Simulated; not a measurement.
The system is LuN.

```xyz
2
Lattice="0.0000 2.3830 2.3830 2.3830 0.0000 2.3830 2.3830 2.3830 0.0000" Properties=species:S:1:pos:R:3 pbc="T T T"
Lu    0.0000    0.0000    0.0000
N     2.3830    2.3830    2.3830
```

A run of the program on this cell left the log below. Logs are shortened: lines on timing, memory, paths and dates and some standing lists are left out, and cuts for length are marked.

```text
Warning: RAYON_NUM_THREADS=2 ignored (pool sized by the plan → 2); use --threads N
Engine: dft, aarch64-unknown-linux-gnu
Pseudopotentials: kind: paw
Pseudopotential: Lu, paw, valence charge 25, recommended cutoff 420 eV (normal), Lu.paw
Pseudopotential: N, paw, valence charge 5, recommended cutoff 420 eV (normal), N.paw
Functional definition: PBE
  parameter kappa = 0.804
  parameter beta = 0.06672455060314922
  exchange = pbe_x(kappa = kappa, mu = beta*pi^2/3)
  correlation = pbe_c(beta = beta)
Crystal: 2 atoms, lattice volume = 27.065 Å³
Basis set: ecut = 420 eV, 531 PW (Γ), exchange–correlation on 48×48×48 points (8 copies of the dense FFT grid, shifted against one another)
Bands: 19, of which v1, the nominal top of the filled ones, is band 15 counted from 1 (14 counted from 0)
Symmetry: 48 space group operations
Space group: Fm-3m (ITA 225), of the structure as read, at distance tolerance 3.0e-5 Å
k-points: 47 of 1000
Non-local potential: Lu, projectors of the file, l = 0: 3, l = 1: 2, l = 2: 2, l = 3: 3
Non-local potential: N, projectors of the file, l = 0: 2, l = 1: 2, l = 2: 1
PAW form: soft (Blöchl's): semilocal exchange-correlation on the pseudo side does not see the compensation charge
PAW one-centre angular grid: Lu, 590 points (default); XC on 64 Gauss nodes
PAW one-centre angular grid: N, 110 points (default); XC on 64 Gauss nodes
Initial density: superposition of atomic densities (neutral atoms: chi_scale 0, normalization atom), corrected by the library's trained network
Initial wavefunctions: pseudopotential atomic-orbital guess
Functional: x = pbe(κ = 0.804, μ = 0.2195149727645171), c = pbe(β = 0.06672455060314922)
SCF iter   1: F=—  HF=-15119.952419 eV  |F-HF|=—  |Δ(HF+E_count)|=         —  Δρ=7.13e-4  dr2=9.10e-5  ethr=1.77e-3  ⟨swp⟩=5.2  Hψ=5089  notcnv=0
preconditioner: auto → none  [insulator: Δε(μ)=0.084 eV  Ē_g=14.384 eV  σ=0.021 eV  W_gap=1.00  n_scr=14 (ndim 8)  ℏωp=37.8 eV  f_vac=0.000  D(μ)=0.01/eV (n_scr^D=0)  ε∞_Penn≈7.9]
SCF iter   2: F=—  HF=-15119.949791 eV  |F-HF|=—  |Δ(HF+E_count)|=   2.63e-3  Δρ=2.92e-4  dr2=8.66e-6  ethr=3.03e-7  ⟨swp⟩=4.4  Hψ=3393  notcnv=0
SCF iter   3: F=—  HF=-15119.949763 eV  |F-HF|=—  |Δ(HF+E_count)|=   2.80e-5  Δρ=2.30e-4  dr2=4.95e-6  ethr=2.89e-8  ⟨swp⟩=3.1  Hψ=2172  notcnv=0
SCF iter   4: F=—  HF=-15119.949767 eV  |F-HF|=—  |Δ(HF+E_count)|=   4.02e-6  Δρ=7.86e-5  dr2=4.88e-7  ethr=1.65e-8  ⟨swp⟩=2.1  Hψ=1617  notcnv=0
SCF iter   5: F=—  HF=-15119.949769 eV  |F-HF|=—  |Δ(HF+E_count)|=   1.84e-6  Δρ=3.19e-5  dr2=6.16e-8  ethr=1.63e-9  ⟨swp⟩=2.7  Hψ=1628  notcnv=0
SCF iter   6: F=-15119.949769 eV  HF=-15119.949769 eV  |F-HF|=5.85e-8  |Δ(HF+E_count)|=   1.54e-8  Δρ=1.00e-5  dr2=4.83e-9  ethr=2.05e-10  ⟨swp⟩=14.0  Hψ=10436  notcnv=0
SCF 1 converged in 6 iterations: F = -15119.949769 eV  dr2 = 4.83e-9
  greatest PAW one-centre occupation: 0.998 electrons in one spin orbital (limit 2), on the Lu atom at site 0 (counted from 0), in its partial waves of l = 0
SCF converged after 6 iterations
Free energy (F): -15119.949769 eV
Harris-Foulkes:  -15119.949769 eV  (|F-HF|=5.85e-8)
Internal energy: -15119.949768 eV  (E = F + TS)
E sigma→0 (E₀):  -15119.949769 eV
Entropy (-TS):   -0.000001 eV (-0.000 meV/atom)
Fermi energy:    16.637252 eV
--- Per-component energies (eV) ---
  E_band       = 151.494199
  E_kinetic    = 552.520262
  E_local      = -6177.303938  (includes V_loc(G=0)·N_el)
  E_nonlocal   = 619.596618
  E_hartree    = 2580.265841
  E_xc         = -280.951266
  E_vxc        = -338.257312  (∫ρ·V_xc dr)
  E_paw        = -7500.502723  (= ΣΔE_a)
  E_vpaw       = 334.408268  (= ΣTr[D̂ρ^β])
  E_aug_tail   = 0.000164  (compensation charges beyond the density's cutoff)
  E_ewald      = -4913.574726
  E_smearing   = -0.000001  (= −TS)
  E_closure    = 0.000000  (closes the sum)
  Σ components = -15119.949769   (vs F -15119.949769, Δ=0.00e0)
--- Forces (eV/Å), atoms counted from 1 ---
  atom   1  Lu    -0.00000000     0.00000000    -0.00000000
  atom   2  N      0.00000000    -0.00000000     0.00000000
  max |Σ_I F_I| component: 7.49e-30 eV/Å
--- Stress (GPa, compression-positive) ---
       -0.472078       0.000000       0.000000
       -0.000000      -0.472078       0.000000
       -0.000000      -0.000000      -0.472078
  P = ⅓ Tr σ = -0.4721 GPa (-4.721 kbar)
--- Band table (eV; the first three rows and the last of 47) ---
  k-point 0: bands = ["-37.9344", "-8.3985", "-8.3985", "-8.3985", "2.6578", "13.0460", "13.0460", "13.0460", "13.2277", "13.4033", "13.4033", "13.4033", "16.6814", "16.6814", "16.6814", "19.8634", "19.8634", "19.8634", "19.9992"]
  k-point 1: bands = ["-37.9300", "-8.4857", "-8.4054", "-8.4054", "2.8387", "13.0043", "13.0567", "13.0567", "13.2339", "13.3917", "13.3917", "13.4037", "15.9308", "16.2960", "16.2960", "19.9153", "20.1487", "20.1487", "20.7501"]
  k-point 2: bands = ["-37.9185", "-8.7050", "-8.4235", "-8.4235", "3.3184", "12.8425", "13.0925", "13.0925", "13.2509", "13.3638", "13.3638", "13.4047", "14.6585", "15.5114", "15.5114", "20.1357", "20.8950", "20.8950", "22.1484"]
  k-point 46: bands = ["-37.8733", "-8.9287", "-8.8022", "-8.6933", "3.9451", "12.9810", "13.2140", "13.2799", "13.3386", "13.3436", "13.3583", "13.3885", "14.3029", "14.3603", "14.5877", "19.7840", "21.9676", "24.6458", "25.4009"]
```

Task: Write the input and the command behind it.

Result: Single point with PBE, no spin polarisation. The files as run (others can give the same):

input.yaml
```yaml
crystal:
  lattice:
    - [0.0, 2.383, 2.383]
    - [2.383, 0.0, 2.383]
    - [2.383, 2.383, 0.0]
  atoms:
    - { symbol: Lu, position: [0.0, 0.0, 0.0] }
    - { symbol: "N", position: [0.5, 0.5, 0.5] }
hamiltonian:
  xc: pbe
  pseudopotentials: { kind: paw }
kpoints:
  mp_grid: { grid: [10, 10, 10] }
scf:
  occupations: { method: gaussian, width: 0.021 }
output:
  forces: true
  stress: true
  eigenvalues: true
  write_density: true
  write_potential: true
  elf: true
  volumetric_format: npy
```

Potentials or basis: built-in PAW.
Command:
```bash
$ dft run input.yaml --threads 2 --pin off --max-ram 5632MiB --backend cpu --events-out ev --progress --plain --runs-dir out
```

Caveat: the pressure holds a Pulay correction of +0.4 GPa for the finite cutoff.

Cost: the PBE single point behind this (2 atoms in its input) took 1.4 s of wall time on 2 threads of Arm Neoverse V1, with a peak memory of 0.3 GiB. The host was shared, and the program was a development build.
